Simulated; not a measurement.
What does this script print? It uses an electronic-structure code, Python API.

Script `convert.py`:
```python
"""Chain to YAML and back, for Rb3InS3."""

from dataclasses import dataclass
from pathlib import Path

import dft as az


@dataclass(frozen=True)
class RunConfig:
    occupations: str = "fixed"
    scf_tol: float = 1e-08


cfg = RunConfig()

structure = (
    az.Lattice.of([4.504416, -6.832513, 0.0], [4.504416, 6.832513, 0.0], [-1.575162, 0.0, 7.774861])
    .atom("Rb", [0.254171, 0.745829, 0.0])
    .atom("Rb", [0.321135, 0.678865, 0.5])
    .atom("Rb", [0.112181, 0.112181, 0.354975])
    .atom("Rb", [0.678865, 0.321135, 0.5])
    .atom("Rb", [0.745829, 0.254171, 0.0])
    .atom("Rb", [0.887819, 0.887819, 0.645025])
    .atom("In", [0.675874, 0.675874, 0.147795])
    .atom("In", [0.324126, 0.324126, 0.852205])
    .atom("S", [0.051541, 0.345852, 0.724496])
    .atom("S", [0.600359, 0.600359, 0.822386])
    .atom("S", [0.399641, 0.399641, 0.177614])
    .atom("S", [0.948459, 0.654148, 0.275504])
    .atom("S", [0.654148, 0.948459, 0.275504])
    .atom("S", [0.345852, 0.051541, 0.724496])
)

model = structure.calculation()
model = model.functional(az.Functional.LDA)
model = model.kpoints(3).occupations(cfg.occupations)
model = model.scf(tolerance=cfg.scf_tol).elastic("clamped_ion")
Path("written.yaml").write_text(model.to_yaml())
back = az.Calculation.from_yaml("written.yaml")
print(back.to_python())
print("same input:", back.to_yaml() == model.to_yaml())
```

```console
$ python convert.py
(
    az.Lattice.of(((4.504416, -6.832513, 0.0), (4.504416, 6.832513, 0.0), (-1.575162, 0.0, 7.774861)))
    .atom("Rb", (0.254171, 0.745829, 0.0))
    .atom("Rb", (0.321135, 0.678865, 0.5))
    .atom("Rb", (0.112181, 0.112181, 0.354975))
    .atom("Rb", (0.678865, 0.321135, 0.5))
    .atom("Rb", (0.745829, 0.254171, 0.0))
    .atom("Rb", (0.887819, 0.887819, 0.645025))
    .atom("In", (0.675874, 0.675874, 0.147795))
    .atom("In", (0.324126, 0.324126, 0.852205))
    .atom("S", (0.051541, 0.345852, 0.724496))
    .atom("S", (0.600359, 0.600359, 0.822386))
    .atom("S", (0.399641, 0.399641, 0.177614))
    .atom("S", (0.948459, 0.654148, 0.275504))
    .atom("S", (0.654148, 0.948459, 0.275504))
    .atom("S", (0.345852, 0.051541, 0.724496))
    .calculation()
    .kpoints(3, 3, 3)
    .functional("lda")
    .scf(tolerance=1e-08)
    .occupations(method="fixed")
    .elastic(mode="clamped_ion")
)

same input: True
```

`written.yaml`, as written:
```yaml
crystal:
  lattice:
    - [4.504416, -6.832513, 0.0]
    - [4.504416, 6.832513, 0.0]
    - [-1.575162, 0.0, 7.774861]
  atoms:
    - { symbol: Rb, position: [0.254171, 0.745829, 0.0] }
    - { symbol: Rb, position: [0.321135, 0.678865, 0.5] }
    - { symbol: Rb, position: [0.112181, 0.112181, 0.354975] }
    - { symbol: Rb, position: [0.678865, 0.321135, 0.5] }
    - { symbol: Rb, position: [0.745829, 0.254171, 0.0] }
    - { symbol: Rb, position: [0.887819, 0.887819, 0.645025] }
    - { symbol: In, position: [0.675874, 0.675874, 0.147795] }
    - { symbol: In, position: [0.324126, 0.324126, 0.852205] }
    - { symbol: S, position: [0.051541, 0.345852, 0.724496] }
    - { symbol: S, position: [0.600359, 0.600359, 0.822386] }
    - { symbol: S, position: [0.399641, 0.399641, 0.177614] }
    - { symbol: S, position: [0.948459, 0.654148, 0.275504] }
    - { symbol: S, position: [0.654148, 0.948459, 0.275504] }
    - { symbol: S, position: [0.345852, 0.051541, 0.724496] }
kpoints:
  mp_grid:
    grid: [3, 3, 3]
hamiltonian:
  xc: lda
scf:
  convergence:
    dr2_threshold: 1.0e-08
  occupations:
    method: fixed
elastic:
  mode: clamped_ion
```

The input is only written out: it wasn't run, and its settings aren't tested. The structure comes from a database and needn't be a stable phase.

The run behind this (14 atoms in its input) took 0.4 s of wall time on one thread of Arm Neoverse V2. The host was shared with other jobs. The program was a development build.
